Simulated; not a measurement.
Geometry optimisation: input, command and trajectory.

```yaml
crystal:
  lattice:
    - [5.7881212782, 0.0, 0.0]
    - [0.0, 5.7881212782, 0.0]
    - [0.0, 0.0, 8.104271845]
  atoms:
    - { symbol: Mg, position: [0.0, 0.2464689101, 0.0] }
    - { symbol: Mg, position: [0.0, 0.7535310899, 0.5] }
    - { symbol: Mg, position: [0.2464689101, 0.0, 0.75] }
    - { symbol: Mg, position: [0.2519801981, 0.2519801981, 0.375] }
    - { symbol: Mg, position: [0.2519801981, 0.7480198019, 0.125] }
    - { symbol: Mg, position: [0.7480198019, 0.2519801981, 0.625] }
    - { symbol: Mg, position: [0.7480198019, 0.7480198019, 0.875] }
    - { symbol: Mg, position: [0.7535310899, 0.0, 0.25] }
    - { symbol: Ti, position: [0.2354510446, 0.5, 0.75] }
    - { symbol: Ti, position: [0.5, 0.2354510446, 0.0] }
    - { symbol: Ti, position: [0.5, 0.7645489554, 0.5] }
    - { symbol: Ti, position: [0.7645489554, 0.5, 0.25] }
    - { symbol: O, position: [0.0227548921, 0.2598345316, 0.7525312756] }
    - { symbol: O, position: [0.0227548921, 0.7401654684, 0.7474687244] }
    - { symbol: O, position: [0.259247655, 0.482590399, 0.9863944711] }
    - { symbol: O, position: [0.259247655, 0.517409601, 0.5136055289] }
    - { symbol: O, position: [0.2598345316, 0.0227548921, 0.9974687244] }
    - { symbol: O, position: [0.2598345316, 0.9772451079, 0.5025312756] }
    - { symbol: O, position: [0.482590399, 0.259247655, 0.7636055289] }
    - { symbol: O, position: [0.482590399, 0.740752345, 0.7363944711] }
    - { symbol: O, position: [0.517409601, 0.259247655, 0.2363944711] }
    - { symbol: O, position: [0.517409601, 0.740752345, 0.2636055289] }
    - { symbol: O, position: [0.7401654684, 0.9772451079, 0.4974687244] }
    - { symbol: O, position: [0.7401654684, 0.0227548921, 0.0025312756] }
    - { symbol: O, position: [0.740752345, 0.482590399, 0.0136055289] }
    - { symbol: O, position: [0.740752345, 0.517409601, 0.4863944711] }
    - { symbol: O, position: [0.9772451079, 0.2598345316, 0.2474687244] }
    - { symbol: O, position: [0.9772451079, 0.7401654684, 0.2525312756] }
basis:
  ecutwfc: 420
kpoints:
  mp_grid: { grid: [4, 4, 4] }
hamiltonian:
  xc: pbe
scf:
  occupations: { method: gaussian, width: 0.02 }
output:
  forces: true
  stress: true
  eigenvalues: true
relax:
  adjacent_minimum: "off"
  f_tol: 0.01
  max_steps: 30
  cell: { stress_tol: 0.1, fix: [volume] }
```

```bash
dft run input.yaml --threads 4 --pin off --max-ram 10240MiB --backend cpu --events-out ev --progress --plain --runs-dir out
```

These are results of DFT PBE, scalar-relativistic, plane waves, PAW, not measurements.

The volume is held at 0.88 times that of the relaxed cell.

Of 6 frames 5 are shown, positions in Å and forces in eV/Å; the SCF threshold varies from step to step. Steps run on the plane waves of an earlier cell, with a Pulay correction in the pressure. The basis is chosen afresh for the last frame, the zero of the energies, and at times for earlier ones too; energy and pressure step there, also at an unchanged geometry.

```xyz
28
Lattice="5.7881 0.0000 0.0000 0.0000 5.7881 0.0000 0.0000 0.0000 8.1043" Properties=species:S:1:pos:R:3:forces:R:3 pbc="T T T" step=1 free_energy_over_end_meV_per_atom=0.79 pressure_GPa=25.14
Mg    0.0000    1.4266    0.0000    0.0000    0.0075    0.0000
Mg    0.0000    4.3615    4.0521    0.0000   -0.0075    0.0000
Mg    1.4266    0.0000    6.0782    0.0075    0.0000    0.0000
Mg    1.4585    1.4585    3.0391   -0.0057   -0.0057    0.0000
Mg    1.4585    4.3296    1.0130   -0.0057    0.0057    0.0000
Mg    4.3296    1.4585    5.0652    0.0057   -0.0057    0.0000
Mg    4.3296    4.3296    7.0912    0.0057    0.0057    0.0000
Mg    4.3615    0.0000    2.0261   -0.0075    0.0000    0.0000
Ti    1.3628    2.8941    6.0782    0.1283    0.0000    0.0000
Ti    2.8941    1.3628    0.0000    0.0000    0.1283    0.0000
Ti    2.8941    4.4253    4.0521    0.0000   -0.1283    0.0000
Ti    4.4253    2.8941    2.0261   -0.1283    0.0000    0.0000
O     0.1317    1.5040    6.0987   -0.2226   -0.2138   -0.0180
O     0.1317    4.2842    6.0577   -0.2226    0.2138    0.0180
O     1.5006    2.7933    7.9940   -0.0753    0.1060    0.2289
O     1.5006    2.9948    4.1624   -0.0753   -0.1060   -0.2289
O     1.5040    0.1317    8.0838   -0.2138   -0.2226    0.0180
O     1.5040    5.6564    4.0727   -0.2138    0.2226   -0.0180
O     2.7933    1.5006    6.1885    0.1060   -0.0753   -0.2289
O     2.7933    4.2876    5.9679    0.1060    0.0753    0.2289
O     2.9948    1.5006    1.9158   -0.1060   -0.0753    0.2289
O     2.9948    4.2876    2.1363   -0.1060    0.0753   -0.2289
O     4.2842    5.6564    4.0316    0.2138    0.2226    0.0180
O     4.2842    0.1317    0.0205    0.2138   -0.2226   -0.0180
O     4.2876    2.7933    0.1103    0.0753    0.1060   -0.2289
O     4.2876    2.9948    3.9419    0.0753   -0.1060    0.2289
O     5.6564    1.5040    2.0056    0.2226   -0.2138    0.0180
O     5.6564    4.2842    2.0466    0.2226    0.2138   -0.0180
28
Lattice="5.7894 0.0000 0.0000 0.0000 5.7894 0.0000 0.0000 0.0000 8.1007" Properties=species:S:1:pos:R:3:forces:R:3 pbc="T T T" step=2 free_energy_over_end_meV_per_atom=0.14 pressure_GPa=24.66
Mg    0.0000    1.4250    0.0000    0.0000   -0.0007    0.0000
Mg    0.0000    4.3644    4.0503    0.0000    0.0007    0.0000
Mg    1.4250    0.0000    6.0755   -0.0007    0.0000    0.0000
Mg    1.4588    1.4588    3.0378   -0.0062   -0.0062    0.0000
Mg    1.4588    4.3306    1.0126   -0.0062    0.0062    0.0000
Mg    4.3306    1.4588    5.0629    0.0062   -0.0062    0.0000
Mg    4.3306    4.3306    7.0881    0.0062    0.0062    0.0000
Mg    4.3644    0.0000    2.0252    0.0007    0.0000    0.0000
Ti    1.3607    2.8947    6.0755    0.0651    0.0000    0.0000
Ti    2.8947    1.3607    0.0000    0.0000    0.0651    0.0000
Ti    2.8947    4.4287    4.0503    0.0000   -0.0651    0.0000
Ti    4.4287    2.8947    2.0252   -0.0651    0.0000    0.0000
O     0.1272    1.4994    6.0965   -0.0893   -0.0743    0.0009
O     0.1272    4.2900    6.0545   -0.0893    0.0743   -0.0009
O     1.4979    2.7933    7.9961   -0.0194    0.0227    0.0929
O     1.4979    2.9961    4.1549   -0.0194   -0.0227   -0.0929
O     1.4994    0.1272    8.0797   -0.0743   -0.0893   -0.0009
O     1.4994    5.6622    4.0714   -0.0743    0.0893    0.0009
O     2.7933    1.4979    6.1801    0.0227   -0.0194   -0.0929
O     2.7933    4.2915    5.9709    0.0227    0.0194    0.0929
O     2.9961    1.4979    1.9206   -0.0227   -0.0194    0.0929
O     2.9961    4.2915    2.1297   -0.0227    0.0194   -0.0929
O     4.2900    5.6622    4.0293    0.0743    0.0893   -0.0009
O     4.2900    0.1272    0.0210    0.0743   -0.0893    0.0009
O     4.2915    2.7933    0.1046    0.0194    0.0227   -0.0929
O     4.2915    2.9961    3.9458    0.0194   -0.0227    0.0929
O     5.6622    1.4994    2.0042    0.0893   -0.0743   -0.0009
O     5.6622    4.2900    2.0462    0.0893    0.0743    0.0009
28
Lattice="5.7905 0.0000 0.0000 0.0000 5.7905 0.0000 0.0000 0.0000 8.0976" Properties=species:S:1:pos:R:3:forces:R:3 pbc="T T T" step=3 free_energy_over_end_meV_per_atom=0.01 pressure_GPa=24.37
Mg    0.0000    1.4225    0.0000    0.0000   -0.0038    0.0000
Mg    0.0000    4.3680    4.0488    0.0000    0.0038    0.0000
Mg    1.4225    0.0000    6.0732   -0.0038    0.0000    0.0000
Mg    1.4602    1.4602    3.0366   -0.0059   -0.0059    0.0000
Mg    1.4602    4.3303    1.0122   -0.0059    0.0059    0.0000
Mg    4.3303    1.4602    5.0610    0.0059   -0.0059    0.0000
Mg    4.3303    4.3303    7.0854    0.0059    0.0059    0.0000
Mg    4.3680    0.0000    2.0244    0.0038    0.0000    0.0000
Ti    1.3591    2.8952    6.0732    0.0203    0.0000    0.0000
Ti    2.8952    1.3591    0.0000    0.0000    0.0203    0.0000
Ti    2.8952    4.4314    4.0488    0.0000   -0.0203    0.0000
Ti    4.4314    2.8952    2.0244   -0.0203    0.0000    0.0000
O     0.1232    1.4973    6.0949   -0.0056    0.0042    0.0071
O     0.1232    4.2932    6.0516   -0.0056   -0.0042   -0.0071
O     1.4968    2.7915    7.9974    0.0048   -0.0124    0.0055
O     1.4968    2.9990    4.1490    0.0048    0.0124   -0.0055
O     1.4973    0.1232    8.0760    0.0042   -0.0056   -0.0071
O     1.4973    5.6673    4.0705    0.0042    0.0056    0.0071
O     2.7915    1.4968    6.1735   -0.0124    0.0048   -0.0055
O     2.7915    4.2937    5.9730   -0.0124   -0.0048    0.0055
O     2.9990    1.4968    1.9242    0.0124    0.0048    0.0055
O     2.9990    4.2937    2.1246    0.0124   -0.0048   -0.0055
O     4.2932    5.6673    4.0272   -0.0042    0.0056   -0.0071
O     4.2932    0.1232    0.0216   -0.0042   -0.0056    0.0071
O     4.2937    2.7915    0.1002   -0.0048   -0.0124   -0.0055
O     4.2937    2.9990    3.9486   -0.0048    0.0124    0.0055
O     5.6673    1.4973    2.0028    0.0056    0.0042   -0.0071
O     5.6673    4.2932    2.0461    0.0056   -0.0042    0.0071
28
Lattice="5.7917 0.0000 0.0000 0.0000 5.7917 0.0000 0.0000 0.0000 8.0943" Properties=species:S:1:pos:R:3:forces:R:3 pbc="T T T" step=4 free_energy_over_end_meV_per_atom=0.00 pressure_GPa=24.36
Mg    0.0000    1.4212    0.0000    0.0000    0.0186    0.0000
Mg    0.0000    4.3705    4.0472    0.0000   -0.0186    0.0000
Mg    1.4212    0.0000    6.0707    0.0186    0.0000    0.0000
Mg    1.4594    1.4594    3.0354    0.0076    0.0076    0.0000
Mg    1.4594    4.3322    1.0118    0.0076   -0.0076    0.0000
Mg    4.3322    1.4594    5.0590   -0.0076    0.0076    0.0000
Mg    4.3322    4.3322    7.0825   -0.0076   -0.0076    0.0000
Mg    4.3705    0.0000    2.0236   -0.0186    0.0000    0.0000
Ti    1.3600    2.8958    6.0707    0.0223    0.0000    0.0000
Ti    2.8958    1.3600    0.0000    0.0000    0.0223    0.0000
Ti    2.8958    4.4317    4.0472    0.0000   -0.0223    0.0000
Ti    4.4317    2.8958    2.0236   -0.0223    0.0000    0.0000
O     0.1235    1.4980    6.0926   -0.0058   -0.0001    0.0023
O     0.1235    4.2936    6.0489   -0.0058    0.0001   -0.0023
O     1.4974    2.7917    7.9951   -0.0004   -0.0128    0.0031
O     1.4974    2.9999    4.1464   -0.0004    0.0128   -0.0031
O     1.4980    0.1235    8.0725   -0.0001   -0.0058   -0.0023
O     1.4980    5.6682    4.0690   -0.0001    0.0058    0.0023
O     2.7917    1.4974    6.1700   -0.0128   -0.0004   -0.0031
O     2.7917    4.2943    5.9715   -0.0128    0.0004    0.0031
O     2.9999    1.4974    1.9243    0.0128   -0.0004    0.0031
O     2.9999    4.2943    2.1229    0.0128    0.0004   -0.0031
O     4.2936    5.6682    4.0253    0.0001    0.0058   -0.0023
O     4.2936    0.1235    0.0218    0.0001   -0.0058    0.0023
O     4.2943    2.7917    0.0993    0.0004   -0.0128   -0.0031
O     4.2943    2.9999    3.9479    0.0004    0.0128    0.0031
O     5.6682    1.4980    2.0018    0.0058   -0.0001   -0.0023
O     5.6682    4.2936    2.0454    0.0058    0.0001    0.0023
28
Lattice="5.7924 0.0000 0.0000 0.0000 5.7924 0.0000 0.0000 0.0000 8.0924" Properties=species:S:1:pos:R:3:forces:R:3 pbc="T T T" step=6 free_energy_over_end_meV_per_atom=0.00 pressure_GPa=24.35
Mg    0.0000    1.4213    0.0000    0.0000    0.0060    0.0000
Mg    0.0000    4.3710    4.0462    0.0000   -0.0060    0.0000
Mg    1.4213    0.0000    6.0693    0.0060    0.0000    0.0000
Mg    1.4604    1.4604    3.0347    0.0001    0.0001    0.0000
Mg    1.4604    4.3320    1.0116    0.0001   -0.0001    0.0000
Mg    4.3320    1.4604    5.0578   -0.0001    0.0001    0.0000
Mg    4.3320    4.3320    7.0809   -0.0001   -0.0001    0.0000
Mg    4.3710    0.0000    2.0231   -0.0060    0.0000    0.0000
Ti    1.3602    2.8962    6.0693    0.0049    0.0000    0.0000
Ti    2.8962    1.3602    0.0000    0.0000    0.0049    0.0000
Ti    2.8962    4.4321    4.0462    0.0000   -0.0049    0.0000
Ti    4.4321    2.8962    2.0231   -0.0049    0.0000    0.0000
O     0.1230    1.4984    6.0911    0.0002    0.0019   -0.0024
O     0.1230    4.2939    6.0475    0.0002   -0.0019    0.0024
O     1.4975    2.7909    7.9938    0.0014   -0.0055    0.0014
O     1.4975    3.0014    4.1449    0.0014    0.0055   -0.0014
O     1.4984    0.1230    8.0706    0.0019    0.0002    0.0024
O     1.4984    5.6693    4.0680    0.0019   -0.0002   -0.0024
O     2.7909    1.4975    6.1680   -0.0055    0.0014   -0.0014
O     2.7909    4.2949    5.9707   -0.0055   -0.0014    0.0014
O     3.0014    1.4975    1.9244    0.0055    0.0014    0.0014
O     3.0014    4.2949    2.1218    0.0055   -0.0014   -0.0014
O     4.2939    5.6693    4.0244   -0.0019   -0.0002    0.0024
O     4.2939    0.1230    0.0218   -0.0019    0.0002   -0.0024
O     4.2949    2.7909    0.0987   -0.0014   -0.0055   -0.0014
O     4.2949    3.0014    3.9476   -0.0014    0.0055    0.0014
O     5.6693    1.4984    2.0013   -0.0002    0.0019    0.0024
O     5.6693    4.2939    2.0449   -0.0002   -0.0019   -0.0024
```

It took 50 s on 4 threads of Intel(R) Xeon(R) 6975P-C (Granite Rapids), with other jobs on the host, peak memory 1.4 GiB.